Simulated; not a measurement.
The system is Li3Sb.

```
Sb Li
1.0
     0.00000    3.27246    3.27246
     3.27246    0.00000    3.27246
     3.27246    3.27246    0.00000
Sb Li
1 3
Cartesian
  0.0000 0.0000 0.0000
  1.6362 1.6362 1.6362
  4.9087 4.9087 4.9087
  3.2725 3.2725 3.2725
```

The cell comes from a database or a generator and needn't be the stable form of this composition.

Base run:

```yaml
Program: an electronic-structure code
Functional: PBE
Potentials_or_basis: built-in PAW
Cutoff: "420 eV (not typed: the program's choice for these potentials)"
k_mesh: 7 × 7 × 7
Occupations: fermi-dirac, width 0.05 eV
Spin: no spin polarisation
```

Its results: band gap on the k mesh 0.81 eV, indirect (least direct gap 2.30 eV); pressure 0.1 GPa.

Question: After a change of settings the same cell gave: band gap on the k mesh 0.80 eV, indirect (least direct gap 2.27 eV); pressure -0.8 GPa. Which change was it?
A. functional from PBE to PBEsol
B. functional from PBE to LDA
C. functional from PBE to r2SCAN; cutoff from 420 eV (not typed: the program's choice for these potentials) to 500 eV (not typed: the program's choice for these potentials)

Answer: A.

PBEsol binds more tightly than PBE, so the same cell stands under less pressure.

Caveats: the k mesh misses the band edges, so the gap on the mesh is wider than the one along the path; spin-orbit coupling is left out, which moves the levels of the heavy elements; the PAW data sets come from PBE, with cores solved anew for the run's functional, which leaves a small shift of forces and pressure (some runs).

Wall times with 4 atoms in the input: PBE band structure, 5.9 s; PBEsol band structure, 6.2 s; LDA band structure, 8.5 s; r2SCAN band structure, 17 s. They ran on 2 threads of Arm Neoverse N1. Launch command: `dft run input.yaml --threads 2 --pin off --max-ram 5632MiB --backend cpu --events-out ev --progress --plain --runs-dir out`. Each time covers all that its run computed. The hosts were shared, so the times are rough. The program was a development build.
